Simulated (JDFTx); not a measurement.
# TiPd (Pm-3m) in JDFTx: reference runs

How does TiPd come out in PBEsol? The cell is run as given and disturbed.

All numbers are computed with JDFTx 1.7.0 (patched build); they aren't measurements. Logs are shortened: lines on timing, memory, paths and dates and some standing lists are left out, and cuts for length are marked. The log counts tension as positive stress, the text compression.

## Step 1: The structure

It takes space group Pm-3m (No. 221, cubic). Conventional cell: a = 3.180 Å, b = 3.180 Å, c = 3.180 Å, α = 90.00°, β = 90.00°, γ = 90.00°. Around Pd (site symmetry m-3m) lie 8 Ti at 2.75 Å. Ti (site symmetry m-3m) is surrounded by 8 Pd at 2.75 Å.

## Step 2: Single point, PBEsol

Contents of TiPd.in:

```
lattice \
    6.0093290763     0.0000000000     0.0000000000 \
    0.0000000000     6.0093290763     0.0000000000 \
    0.0000000000     0.0000000000     6.0093290763
coords-type Lattice
ion Pd     0.0000000000     0.0000000000     0.0000000000 1
ion Ti     0.5000000000     0.5000000000     0.5000000000 1

ion-species pseudo/Pd.upf
ion-species pseudo/Ti.upf
elec-cutoff 42 336
elec-ex-corr gga-PBEsol
kpoint-folding 8 8 8
elec-smearing Fermi 0.0018374661
elec-n-bands 22
electronic-SCF nIterations 100 energyDiffThreshold 1e-09
electronic-minimize nIterations 30 energyDiffThreshold 1e-7
converge-empty-states yes
forces-output-coords Cartesian

dump-name run.$VAR
dump End Ecomponents EigStats BandEigs Kpoints Forces Stress
```

Potentials or basis: PseudoDojo-SR-PBEsol-0.4.1-standard with smoothed tails.

On the command line:

```
$ jdftx -c 1 -i TiPd.in -o TiPd.out
```

The program printed:

```text
*************** JDFTx 1.7.0 (patched build) ***************

Input parsed successfully to the following command list (including defaults):
[... the input with its defaults ...]

---------- Setting up symmetries ----------

Found 48 point-group symmetries of the bravais lattice
Found 48 space-group symmetries with basis
Applied RMS atom displacement 0 bohrs to make symmetries exact.

---------- Initializing the Grid ----------
R =
[      6.00933            0            0  ]
[            0      6.00933            0  ]
[            0            0      6.00933  ]
unit cell volume = 217.009
G =
[    1.04557          0          0  ]
[          0    1.04557          0  ]
[          0          0    1.04557  ]
Minimum fftbox size, Smin = [  52  52  52  ]
Chosen fftbox size, S = [  54  54  54  ]

---------- Initializing tighter grid for wavefunction operations ----------
R =
[      6.00933            0            0  ]
[            0      6.00933            0  ]
[            0            0      6.00933  ]
unit cell volume = 217.009
G =
[    1.04557          0          0  ]
[          0    1.04557          0  ]
[          0          0    1.04557  ]
Minimum fftbox size, Smin = [  36  36  36  ]
Chosen fftbox size, S = [  36  36  36  ]

---------- Exchange Correlation functional ----------
Initalized PBEsol GGA exchange.
Initalized PBEsol GGA correlation.

---------- Setting up pseudopotentials ----------
Width of ionic core gaussian charges (only for fluid interactions / plotting) set to 0

Reading pseudopotential file 'pseudo/Pd.upf':
  'Pd' pseudopotential, 'PBESOL' functional
  Generated using ONCVPSP code by D. R. Hamann
  18 valence electrons, 3 orbitals, 6 projectors, 1001 radial grid points, with lMax = 2
    4S    l: 0   occupation:  2.0   eigenvalue: -3.132811
    4P    l: 1   occupation:  6.0   eigenvalue: -1.879401
    4D    l: 2   occupation: 10.0   eigenvalue: -0.148856
  Core radius for overlap checks: 1.48 bohrs.

Reading pseudopotential file 'pseudo/Ti.upf':
  'Ti' pseudopotential, 'PBESOL' functional
  Generated using ONCVPSP code by D. R. Hamann
  12 valence electrons, 4 orbitals, 6 projectors, 1001 radial grid points, with lMax = 2
    3S    l: 0   occupation:  2.0   eigenvalue: -2.295026
    3P    l: 1   occupation:  6.0   eigenvalue: -1.424955
    3D    l: 2   occupation:  2.0   eigenvalue: -0.157121
    4S    l: 0   occupation:  2.0   eigenvalue: -0.164537
  Core radius for overlap checks: 1.61 bohrs.

Initialized 2 species with 2 total atoms.

Folded 1 k-points by 8x8x8 to 512 k-points.

---------- Setting up k-points, bands, fillings ----------
Reduced to 35 k-points under symmetry.
Computing the number of bands and number of electrons
Calculating initial fillings.
nElectrons:  30.000000   nBands: 22   nStates: 35

----- Setting up reduced wavefunction bases (one per k-point) -----
average nbasis = 2822.268 , ideal nbasis = 2821.278

---------- Setting up ewald sum ----------
Optimum gaussian width for ewald sums = 2.135819 bohr.
Real space sum over 1331 unit cells with max indices [  5  5  5  ]
Reciprocal space sum over 2197 terms with max indices [  6  6  6  ]

---------- Allocating electronic variables ----------
Initializing wave functions:  linear combination of atomic orbitals
Note: number of bands (22) exceeds available atomic orbitals (19)
Pd pseudo-atom occupations:   s ( 2 )  p ( 6 )  d ( 10 )
Ti pseudo-atom occupations:   s ( 2 2 )  p ( 6 )  d ( 2 )
	FillingsUpdate:  mu: +0.870721031  nElectrons: 30.000000
LCAOMinimize: Iter:   0  F: -184.7527323182267196  |grad|_K:  6.251e-02  alpha:  1.000e+00
	FillingsUpdate:  mu: +0.747253684  nElectrons: 30.000000
LCAOMinimize: Iter:   1  F: -185.6889827306881955  |grad|_K:  1.098e-02  alpha:  5.009e-01  linmin:  1.072e-01  cgtest: -5.279e+00
LCAOMinimize: 	Wrong curvature in test step, increasing alphaT to 1.502589e+00.
[... 50 lines of inner loops ...]
LCAOMinimize: Iter:  17  F: -186.5589553650106609  |grad|_K:  1.636e-06  alpha:  9.061e-01  linmin:  2.436e-05  cgtest:  3.595e-01
	FillingsUpdate:  mu: +0.668922411  nElectrons: 30.000000
LCAOMinimize: Iter:  18  F: -186.5589553709555162  |grad|_K:  5.009e-07  alpha:  2.620e-01  linmin: -5.539e-05  cgtest:  1.887e-04
LCAOMinimize: Converged (|Delta F|<1.000000e-06 for 2 iters).

-------- Electronic minimization -----------
Will mix electronic density at each iteration.
	FillingsUpdate:  mu: +0.668922411  nElectrons: 30.000000
	FillingsUpdate:  mu: +0.645907563  nElectrons: 30.000000
SCF: Cycle:  0   F: -186.605688101919611   dF: -4.673e-02   |Residual|: 1.839e-01   |deigs|: 5.867e-02
	FillingsUpdate:  mu: +0.616630561  nElectrons: 30.000000
SCF: Cycle:  1   F: -186.552941107219709   dF: +5.275e-02   |Residual|: 2.017e-01   |deigs|: 5.026e-02
	FillingsUpdate:  mu: +0.620368047  nElectrons: 30.000000
SCF: Cycle:  2   F: -186.667838277015392   dF: -1.149e-01   |Residual|: 7.005e-02   |deigs|: 2.840e-02
	FillingsUpdate:  mu: +0.617113073  nElectrons: 30.000000
SCF: Cycle:  3   F: -186.680184754224342   dF: -1.235e-02   |Residual|: 1.559e-02   |deigs|: 7.753e-03
	FillingsUpdate:  mu: +0.616695662  nElectrons: 30.000000
SCF: Cycle:  4   F: -186.680272911512134   dF: -8.816e-05   |Residual|: 7.015e-03   |deigs|: 1.748e-03
	FillingsUpdate:  mu: +0.616384800  nElectrons: 30.000000
SCF: Cycle:  5   F: -186.680357263812567   dF: -8.435e-05   |Residual|: 3.949e-03   |deigs|: 1.403e-03
	FillingsUpdate:  mu: +0.616625488  nElectrons: 30.000000
SCF: Cycle:  6   F: -186.680395273664089   dF: -3.801e-05   |Residual|: 4.043e-04   |deigs|: 5.836e-04
	FillingsUpdate:  mu: +0.616573167  nElectrons: 30.000000
SCF: Cycle:  7   F: -186.680395405558187   dF: -1.319e-07   |Residual|: 3.429e-04   |deigs|: 8.085e-05
	FillingsUpdate:  mu: +0.616573585  nElectrons: 30.000000
SCF: Cycle:  8   F: -186.680395682912859   dF: -2.774e-07   |Residual|: 4.573e-05   |deigs|: 5.585e-05
	FillingsUpdate:  mu: +0.616573726  nElectrons: 30.000000
SCF: Cycle:  9   F: -186.680395681935693   dF: +9.772e-10   |Residual|: 6.456e-05   |deigs|: 1.031e-05
	FillingsUpdate:  mu: +0.616573796  nElectrons: 30.000000
SCF: Cycle: 10   F: -186.680395699217144   dF: -1.728e-08   |Residual|: 2.030e-05   |deigs|: 1.146e-05
	FillingsUpdate:  mu: +0.616574832  nElectrons: 30.000000
SCF: Cycle: 11   F: -186.680395699724784   dF: -5.076e-10   |Residual|: 9.277e-06   |deigs|: 3.588e-06
	FillingsUpdate:  mu: +0.616576121  nElectrons: 30.000000
SCF: Cycle: 12   F: -186.680395699811470   dF: -8.669e-11   |Residual|: 1.410e-05   |deigs|: 7.156e-06
SCF: Converged (|Delta E|<1.000000e-09 for 2 iters).

Setting wave functions to eigenvectors of Hamiltonian
Converging empty states (this may take a while): |deigs|: 2.335e-05

# Stress tensor in Cartesian coordinates [Eh/a0^3]:
[  0.000234717            0            0  ]
[            0  0.000234717            0  ]
[            0            0  0.000234717  ]

# Ionic positions in lattice coordinates:
ion Pd   0.000000000000000   0.000000000000000   0.000000000000000 1
ion Ti   0.500000000000000   0.500000000000000   0.500000000000000 1

# Forces in Cartesian coordinates:
force Pd  -0.000000000000000   0.000000000000000   0.000000000000000 1
force Ti   0.000000000000000   0.000000000000000   0.000000000000000 1

# Energy components:
   Eewald =     -139.3076946020659648
       EH =       40.6779001455813187
     Eloc =     -136.7665197892166589
      Enl =        1.6600516048083995
      Exc =      -29.0900955274477795
 Exc_core =        7.5166630047311935
       KE =       68.6303634412184209
-------------------------------------
     Etot =     -186.6793317223911117
       TS =        0.0010639774203643
-------------------------------------
        F =     -186.6803956998114700

IonicMinimize: Iter:   0  F: -186.680395699811470  |grad|_K:       -nan
IonicMinimize: None of the convergence criteria satisfied after 0 iterations.

#--- Lowdin population analysis ---
# oxidation-state Pd +0.784
# oxidation-state Ti -0.197

Dumping 'run.eigStats' ...
	eMin: -2.506660 at state 0 ( [ +0.000000 +0.000000 +0.000000 ] spin 0 )
	HOMO: +0.615816 at state 26 ( [ +0.250000 +0.250000 +0.375000 ] spin 0 )
	mu  : +0.616575
	LUMO: +0.617616 at state 6 ( [ +0.000000 +0.125000 +0.250000 ] spin 0 )
	eMax: +1.150475 at state 4 ( [ +0.000000 +0.000000 +0.500000 ] spin 0 )
	HOMO-LUMO gap: +0.001800
	Optical gap  : +0.008988 at state 26 ( [ +0.250000 +0.250000 +0.375000 ] spin 0 )
Done!
```

Wall time 95 s (1 thread of Intel Xeon at 2.70GHz, shared host); peak memory 0.14 GiB.

What came out:

```
Free energy            : -5079.8324 eV
Pressure               : -6.9 GPa
Band gap on the k mesh : none (metal or under the smearing width)
```

Caveat: this set's palladium file may shift the pressure by some GPa.

## Step 3: Single point, PBEsol (atoms moved at random, drawn with an rms of 0.05 Å)

TiPd.in, as its differences from that of step 2:

```diff
@@ -5,4 +5,4 @@
 coords-type Lattice
-ion Pd     0.0000000000     0.0000000000     0.0000000000 1
-ion Ti     0.5000000000     0.5000000000     0.5000000000 1
+ion Pd    -0.0124700000     0.0034690000     0.0022850000 1
+ion Ti     0.5112770000     0.4998440000     0.5009190000 1
 
@@ -21,2 +21,2 @@
 dump-name run.$VAR
-dump End Ecomponents EigStats BandEigs Kpoints Forces Stress
+dump End Ecomponents EigStats BandEigs Kpoints Forces Stress ElecDensity Dtot KEdensity
```

Potentials or basis: PseudoDojo-SR-PBEsol-0.4.1-standard with smoothed tails.

On the command line:

```
$ jdftx -c 1 -i TiPd.in -o TiPd.out
```

The program printed:

```text
*************** JDFTx 1.7.0 (patched build) ***************

Input parsed successfully to the following command list (including defaults):
[... the input with its defaults ...]

---------- Setting up symmetries ----------

Found 48 point-group symmetries of the bravais lattice
Found 1 space-group symmetries with basis
Applied RMS atom displacement 0 bohrs to make symmetries exact.

---------- Initializing the Grid ----------
R =
[      6.00933            0            0  ]
[            0      6.00933            0  ]
[            0            0      6.00933  ]
unit cell volume = 217.009
G =
[    1.04557          0          0  ]
[          0    1.04557          0  ]
[          0          0    1.04557  ]
Minimum fftbox size, Smin = [  52  52  52  ]
Chosen fftbox size, S = [  54  54  54  ]

---------- Initializing tighter grid for wavefunction operations ----------
R =
[      6.00933            0            0  ]
[            0      6.00933            0  ]
[            0            0      6.00933  ]
unit cell volume = 217.009
G =
[    1.04557          0          0  ]
[          0    1.04557          0  ]
[          0          0    1.04557  ]
Minimum fftbox size, Smin = [  36  36  36  ]
Chosen fftbox size, S = [  36  36  36  ]

---------- Exchange Correlation functional ----------
Initalized PBEsol GGA exchange.
Initalized PBEsol GGA correlation.

---------- Setting up pseudopotentials ----------
Width of ionic core gaussian charges (only for fluid interactions / plotting) set to 0

Reading pseudopotential file 'pseudo/Pd.upf':
  'Pd' pseudopotential, 'PBESOL' functional
  Generated using ONCVPSP code by D. R. Hamann
  18 valence electrons, 3 orbitals, 6 projectors, 1001 radial grid points, with lMax = 2
    4S    l: 0   occupation:  2.0   eigenvalue: -3.132811
    4P    l: 1   occupation:  6.0   eigenvalue: -1.879401
    4D    l: 2   occupation: 10.0   eigenvalue: -0.148856
  Core radius for overlap checks: 1.48 bohrs.

Reading pseudopotential file 'pseudo/Ti.upf':
  'Ti' pseudopotential, 'PBESOL' functional
  Generated using ONCVPSP code by D. R. Hamann
  12 valence electrons, 4 orbitals, 6 projectors, 1001 radial grid points, with lMax = 2
    3S    l: 0   occupation:  2.0   eigenvalue: -2.295026
[... 39 lines left out ...]

-------- Electronic minimization -----------
Will mix electronic density at each iteration.
	FillingsUpdate:  mu: +0.665801444  nElectrons: 30.000000
	FillingsUpdate:  mu: +0.644425461  nElectrons: 30.000000
SCF: Cycle:  0   F: -186.616303283289426   dF: -5.306e-02   |Residual|: 1.725e-01   |deigs|: 5.737e-02
	FillingsUpdate:  mu: +0.616580171  nElectrons: 30.000000
SCF: Cycle:  1   F: -186.575831052384416   dF: +4.047e-02   |Residual|: 1.831e-01   |deigs|: 4.648e-02
	FillingsUpdate:  mu: +0.620108974  nElectrons: 30.000000
SCF: Cycle:  2   F: -186.668979549430446   dF: -9.315e-02   |Residual|: 6.672e-02   |deigs|: 2.621e-02
	FillingsUpdate:  mu: +0.617052367  nElectrons: 30.000000
SCF: Cycle:  3   F: -186.679938143423982   dF: -1.096e-02   |Residual|: 1.490e-02   |deigs|: 7.304e-03
	FillingsUpdate:  mu: +0.616627523  nElectrons: 30.000000
SCF: Cycle:  4   F: -186.680006445817526   dF: -6.830e-05   |Residual|: 6.115e-03   |deigs|: 1.536e-03
	FillingsUpdate:  mu: +0.616349984  nElectrons: 30.000000
SCF: Cycle:  5   F: -186.680070927845009   dF: -6.448e-05   |Residual|: 3.345e-03   |deigs|: 1.242e-03
	FillingsUpdate:  mu: +0.616513643  nElectrons: 30.000000
SCF: Cycle:  6   F: -186.680096849731427   dF: -2.592e-05   |Residual|: 9.235e-04   |deigs|: 4.026e-04
	FillingsUpdate:  mu: +0.616539292  nElectrons: 30.000000
SCF: Cycle:  7   F: -186.680098407626446   dF: -1.558e-06   |Residual|: 4.345e-04   |deigs|: 1.545e-04
	FillingsUpdate:  mu: +0.616518809  nElectrons: 30.000000
SCF: Cycle:  8   F: -186.680098915348594   dF: -5.077e-07   |Residual|: 3.398e-05   |deigs|: 6.981e-05
	FillingsUpdate:  mu: +0.616523635  nElectrons: 30.000000
SCF: Cycle:  9   F: -186.680098943663722   dF: -2.832e-08   |Residual|: 1.978e-05   |deigs|: 8.404e-06
	FillingsUpdate:  mu: +0.616527721  nElectrons: 30.000000
SCF: Cycle: 10   F: -186.680098958394495   dF: -1.473e-08   |Residual|: 1.354e-05   |deigs|: 2.860e-05
	FillingsUpdate:  mu: +0.616530697  nElectrons: 30.000000
SCF: Cycle: 11   F: -186.680098960846777   dF: -2.452e-09   |Residual|: 1.304e-05   |deigs|: 1.871e-05
	FillingsUpdate:  mu: +0.616529357  nElectrons: 30.000000
SCF: Cycle: 12   F: -186.680098961984015   dF: -1.137e-09   |Residual|: 4.219e-06   |deigs|: 1.888e-05
	FillingsUpdate:  mu: +0.616529856  nElectrons: 30.000000
SCF: Cycle: 13   F: -186.680098962148151   dF: -1.641e-10   |Residual|: 1.720e-06   |deigs|: 1.423e-05
	FillingsUpdate:  mu: +0.616530203  nElectrons: 30.000000
SCF: Cycle: 14   F: -186.680098962186833   dF: -3.868e-11   |Residual|: 1.690e-06   |deigs|: 9.454e-06
SCF: Converged (|Delta E|<1.000000e-09 for 2 iters).

Setting wave functions to eigenvectors of Hamiltonian
Converging empty states (this may take a while): |deigs|: 2.299e-04

# Stress tensor in Cartesian coordinates [Eh/a0^3]:
[   0.00022995  1.02923e-06  3.95975e-07  ]
[  1.02923e-06  0.000225123 -6.75064e-08  ]
[  3.95975e-07 -6.75064e-08  0.000225035  ]

# Ionic positions in lattice coordinates:
ion Pd  -0.012470000000000   0.003469000000000   0.002285000000000 1
ion Ti   0.511277000000000   0.499844000000000   0.500919000000000 1

# Forces in Cartesian coordinates:
force Pd   0.004081961888936  -0.000626794405315  -0.000230897978929 1
force Ti  -0.004072964612886   0.000628882768946   0.000236344422091 1

# Energy components:
   Eewald =     -139.2641776924146484
       EH =       40.7198641796862688
     Eloc =     -136.8547723344875351
      Enl =        1.6596093995516761
      Exc =      -29.0912941806616487
 Exc_core =        7.5166629164309908
       KE =       68.6350781729808119
-------------------------------------
     Etot =     -186.6790295389141079
       TS =        0.0010694232727140
-------------------------------------
        F =     -186.6800989621868325

IonicMinimize: Iter:   0  F: -186.680098962186833  |grad|_K:  2.386e-03
IonicMinimize: None of the convergence criteria satisfied after 0 iterations.

#--- Lowdin population analysis ---
# oxidation-state Pd +0.785
# oxidation-state Ti -0.199

Dumping 'run.eigStats' ...
	eMin: -2.506855 at state 0 ( [ +0.000000 +0.000000 +0.000000 ] spin 0 )
	HOMO: +0.615917 at state 180 ( [ +0.375000 +0.250000 +0.250000 ] spin 0 )
	mu  : +0.616530
	LUMO: +0.616932 at state 82 ( [ +0.125000 -0.250000 +0.000000 ] spin 0 )
	eMax: +1.150557 at state 4 ( [ +0.000000 +0.000000 +0.500000 ] spin 0 )
	HOMO-LUMO gap: +0.001015
	Optical gap  : +0.008804 at state 216 ( [ +0.375000 -0.250000 -0.250000 ] spin 0 )
Done!
```

Wall time 13 min (1 thread of Intel Xeon at 2.70GHz, shared host); peak memory 0.71 GiB.

Results:

```yaml
Free_energy: -5079.8243 eV
Pressure: -6.7 GPa
Largest_force: 0.213 eV/Å
Band_gap_on_the_k_mesh: none (metal or under the smearing width)
```

Forces on the atoms (eV/Å):
```
Pd   0.210 -0.032 -0.012
Ti  -0.209  0.032  0.012
```

Stress tensor (GPa, compression positive):
```
-6.77 -0.03 -0.01
-0.03 -6.62  0.00
-0.01  0.00 -6.62
```

Caveat: this set's palladium file may shift the pressure by some GPa.
